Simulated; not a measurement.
## Ta₂O₅ — ¹⁷O NMR of the central transition

Cell: an entry of the Crystallography Open Database (COD), ions relaxed with PBE at fixed cell.

Space group Pccm (No. 49); a = 3.6770, b = 6.2170, c = 7.7940 Å.

| site | Wyckoff | site symmetry | x | y | z |
| --- | --- | --- | --- | --- | --- |
| Ta1 | 2b | ..2/m | 0.5000 | 0.5000 | 0.5000 |
| Ta3 | 2a | ..2/m | 0.0000 | 0.0000 | 0.5000 |
| O5 | 4q | ..m | 0.9986 | 0.6780 | 0.5000 |
| O9 | 2h | 222 | 0.5000 | 0.5000 | 0.7500 |
| O11 | 2d | ..2/m | 0.5000 | 0.0000 | 0.5000 |
| O13 | 2e | 222 | 0.0000 | 0.0000 | 0.7500 |

One atom of each set is listed.

All values are calculated (DFT, PBE, plane waves and PAW (field gradients read without the response of the frozen cores, which leaves them typically 4 to 6 % off), scalar-relativistic, 420 eV cutoff, Γ-centred 6×4×3 k-points, Fermi–Dirac smearing 0.02 eV), not measured.

¹⁷O has I = 5/2 and Q = -25.58 mb (Pyykkö 2018); at 21.1 T its Larmor frequency is ν₀ = 121.8 MHz. Only the quadrupole interaction is simulated: positions count from each site's isotropic chemical shift, and J coupling is left out, as are shift anisotropy and dipolar coupling, which fast spinning averages.

(1) What does the ¹⁷O spectrum (fast magic-angle spinning) show for each site?

Results:

(1) 

| site | first shell | C_Q (MHz) | η | P_Q (MHz) | δ_QIS (ppm) | breadth (kHz) |
| --- | --- | --- | --- | --- | --- | --- |
| O5 | 3 Ta at 2.00–2.15 Å | -3.99 | 0.54 | 4.18 | -7.05 | 1.99 |
| O9 | 2 Ta at 1.95 Å, angle 180° | 1.71 | 0.71 | 1.84 | -1.37 | 0.384 |
| O11 | 2 Ta at 1.84 Å, angle 180° | -4.39 | 0.03 | 4.39 | -7.80 | 2.05 |
| O13 | 2 Ta at 1.95 Å, angle 180° | 1.51 | 0.18 | 1.52 | -0.935 | 0.256 |

δ_QIS = −(ν_Q²/30ν₀²)[I(I+1) − 3/4](1 + η²/3) × 10⁶ ppm with ν_Q = 3|C_Q|/[2I(2I−1)]; it falls as 1/B₀² in ppm, and the breadth as 1/B₀ in kHz.

At this cell the PBE pressure is 8 GPa (principal stresses up to 16 GPa in size), so it isn't the equilibrium cell of PBE. The entry's cell may itself be off. This high-symmetry form of Ta2O5 is unstable when cold, to bending of the straight metal–oxygen–metal chains of this idealised model. The symmetry of the cell holds that distortion back, wholly or in part, and it would change the field gradients, the more the larger the distortion. Without spin–orbit coupling the gradients at and beside Ta can be off by some per cent, at some sites by more. With a gap of 0.3 eV on this mesh, the gradients can still move by some per cent as the k-mesh gets denser.

Cost: the run behind this (14 atoms in its input) took 40 s of wall time on one thread of Intel Xeon Platinum 8488C (Sapphire Rapids), with a peak memory of 0.63 GiB. Launch command: `dft run input.yaml --threads 1 --pin off --max-ram 3072MiB --backend cpu --events-out ev --progress --plain --runs-dir out`. The host was shared, so the time is rough. The program was a development build.
